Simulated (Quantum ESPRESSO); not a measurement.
RhAl: changing the strain (εzz = s)

```
Rh Al
1.0
     2.97732    0.00000    0.00000
     0.00000    2.97732    0.00000
     0.00000    0.00000    2.97732
Rh Al
1 1
Direct
  0.50000 0.50000 0.50000
  0.00000 0.00000 0.00000
```

The cell comes from a database or a generator and needn't be the stable form of this composition.

Kept alike: task relaxation of the atoms; functional PBEsol; k mesh 9 × 9 × 9; occupations fermi-dirac, width 0.05 eV; no spin polarisation. Program: Quantum ESPRESSO, GBRV 1.5 PBEsol, cutoff 612 eV. The mesh is that of the run's cell of 2 atoms. No spin-orbit coupling.

```csv
s,free energy over the lowest row (meV/atom)
-0.04,23.10
-0.02,?
-0.01,0.65
0,0.00
0.01,2.31
0.02,7.28
0.04,23.55
```

The cell shown is the unstrained one; x, y and z are its Cartesian axes. For a metal such a mesh leaves the last digits unconverged.

Question: Fit the rows shown and predict the run at -0.02.

Answer: A least-squares cubic through the rows shown is free energy = -53397 s³ + 14565.6 s² + 91.1 s + 0.024 (largest miss 0.035); at s = -0.02 it gives 4.46 meV/atom. The run gave: free energy over the lowest row 4.54 meV/atom.

Timing: 7 timed runs behind this (PBEsol relaxation; inputs of 2 atoms) took 4.1 to 5.9 s of wall time each (median 5.5 s), on 2 MPI ranks of Intel Xeon 6975P-C (Granite Rapids). Launch command: `OMP_NUM_THREADS=1 mpirun -n 2 pw.x -nk 2 -in pw.in > pw.out`. The hosts were shared with other jobs, which can slow a run. The version of Quantum ESPRESSO was 7.5.
